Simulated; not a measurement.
**Na2BeF4, one structure, two calculations**

Cell: a computed structure from the Materials Project (it need not be an observed phase), atoms as given.

Space group P2_1/c (No. 14); a = 5.5045, b = 7.9140, c = 8.7309 Å, β = 118.39°.

| site | Wyckoff | site symmetry | x | y | z |
| --- | --- | --- | --- | --- | --- |
| Na1 | 4e | 1 | 0.5858 | 0.3429 | 0.3726 |
| Na5 | 4e | 1 | 0.8532 | 0.4863 | 0.1332 |
| Be | 4e | 1 | 0.2456 | 0.3046 | 0.5374 |
| F13 | 4e | 1 | 0.5134 | 0.8184 | 0.4324 |
| F17 | 4e | 1 | 0.7880 | 0.9356 | 0.1032 |
| F21 | 4e | 1 | 0.6737 | 0.8943 | 0.7891 |
| F25 | 4e | 1 | 0.0193 | 0.6949 | 0.0222 |

One atom of each set is listed.

First run. The numbers come from a DFT calculation (PBE, plane waves and PAW, scalar-relativistic, 420 eV cutoff, Γ-centred 5×3×3 k-points, Fermi–Dirac smearing 0.02 eV).

| site | V_zz (10²¹ V/m²) | η |
| --- | --- | --- |
| Na1 | 0.60 | 0.58 |
| Na5 | -0.51 | 0.89 |
| Be | 0.075 | 0.78 |
| F13 | 5.42 | 0.12 |
| F17 | 5.30 | 0.09 |
| F21 | 5.00 | 0.33 |
| F25 | 5.23 | 0.15 |

Second run. The same atoms and settings, except that the functional is r2SCAN and the cutoff is 500 eV.

Task: Given the first result, estimate the second.

Result: 

```tsv
site	V_zz	η	change of V_zz
Na1	0.63	0.61	+0.03
Na5	-0.53	0.90	-0.02
Be	0.073	0.79	0.00
F13	5.25	0.11	-0.17
F17	5.16	0.12	-0.14
F21	4.82	0.33	-0.18
F25	5.10	0.13	-0.13
```

The largest change of V_zz is on F21, from 5.00 to 4.82. In per cent, |V_zz| changes by +4 to +5 on Na, -4 to -2 on F (all sites that start above 0.5).

Of two timed runs behind this (inputs of 28 atoms), the shorter needed 28 s of wall time and the longer 55 s, on one thread of Intel Xeon 6975P-C (Granite Rapids). Launch command: `dft run input.yaml --threads 1 --pin off --max-ram 2560MiB --backend cpu --events-out ev --progress --plain --runs-dir out`. The hosts were shared, and the program was a development build.
